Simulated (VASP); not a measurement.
The system is HgS.

```
CELL_PARAMETERS angstrom
0.00000 2.92585 2.92585
2.92585 0.00000 2.92585
2.92585 2.92585 0.00000
ATOMIC_POSITIONS crystal
Hg 0.00000 0.00000 0.00000
S 0.75000 0.75000 0.75000
```

Measurements of this composition are mostly on another form, of space group No. 152.

```yaml
Program: VASP 6.6.1
Task: relaxation of cell and atoms
Functional: BLYP
Dispersion: D3
Potentials_or_basis: VASP PAW PBE potentials, release 64 (Hg, S)
Cutoff: 600 eV
k_mesh: 8 × 8 × 8
Occupations: fermi-dirac, width 0.05 eV
Spin: no spin polarisation
```

At the start: pressure 3.0 GPa; volume 25.05 Å³/atom.

Problem. How do energy, volume and symmetry change on relaxing?

Solution. Over 3 steps the energy falls by 10.9 meV/atom and the volume is 26.26 Å³/atom (+4.8 %); space group F-43m (No. 216, to 0.05 Å).

Step by step:
| step | energy change (eV) | largest force (eV/Å) | pressure (GPa) | volume (Å³) |
| --- | --- | --- | --- | --- |
| 1 | 0.0000 | 0.0000 | 3.04 | 50.09 |
| 2 | -0.0179 | 0.0000 | -1.12 | 53.62 |
| 3 | -0.0218 | 0.0000 | 0.03 | 52.51 |

Final structure:
```yaml
crystal:
  lattice:
    - [0.00000, 2.97218, 2.97218]
    - [2.97218, 0.00000, 2.97218]
    - [2.97218, 2.97218, 0.00000]
  atoms:
    - { symbol: Hg, position: [0.00000, 0.00000, 0.00000] }
    - { symbol: S, position: [0.75000, 0.75000, 0.75000] }
```

Caveat: the PAW data sets were made with another functional, which shifts forces and pressure a little; pairwise dispersion overbinds metals, which lowers pressure and volume.

Time and hardware: the BLYP+D3 cell relaxation behind this (2 atoms in its input) took 2.5 min of wall time on one MPI rank of AMD EPYC 7R43 (Zen 3). Launch command: `mpirun -np 1 vasp_std > vasp.out`. The host was shared with other jobs.
